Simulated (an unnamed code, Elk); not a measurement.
**Do two all-electron codes agree on Ti?**

```
CELL_PARAMETERS angstrom
-1.64100 1.64100 1.64100
1.64100 -1.64100 1.64100
1.64100 1.64100 -1.64100
ATOMIC_POSITIONS crystal
Ti 0.00000 0.00000 0.00000
```

The cell is a measured one (Crystallography Open Database entry 9012924); the temperature and pressure of the measurement aren't taken into account, and nothing was relaxed.

Levels of theory: DFT, PBE, all-electron LAPW, scalar-relativistic (unnamed code); DFT, PBE, all-electron APW+lo, Dirac cores, scalar-relativistic bands (Elk 11.2.3 with local patches).

For LAPW: a Γ-centred 14×14×14 k mesh, Fermi–Dirac smearing of 0.05 eV, basis error target 0.25 meV/atom, no spin polarisation. Elk uses a Γ-centred 12×12×12 k mesh, Fermi–Dirac smearing of 0.0272 eV, R·Kmax = 8 on the mean sphere radius, lmax = 10.

Levels are in eV from the Fermi level of each run, named by the unnamed code's filling and matched by band index.

```tsv
quantity	unnamed code	Elk	difference
highest filled level at N (0.000, 0.000, 0.500)	-0.370	-0.402	-0.032
lowest empty level at N (0.000, 0.000, 0.500)	1.088	1.047	-0.041
third level below zero at P (0.250, 0.250, 0.250)	-0.596	-0.633	-0.037
lowest empty level at P (0.250, 0.250, 0.250)	3.092	3.060	-0.032
highest filled level at Γ (0.000, 0.000, 0.000)	-5.884	-5.926	-0.042
lowest empty level at Γ (0.000, 0.000, 0.000)	0.984	0.951	-0.033
```

Task: How closely do the listed levels (all under 8 eV) agree, and where least?

Result: On average within 36 meV; the largest difference is 42 meV, for the highest filled level at Γ (0.000, 0.000, 0.000). Mesh, smearing or basis can differ between the runs, so the differences give a measure of numerical error and don't rank the programs.

Wall times: unnamed code, 7.4 s, on one thread (processor not recorded). The unnamed code was a development build.
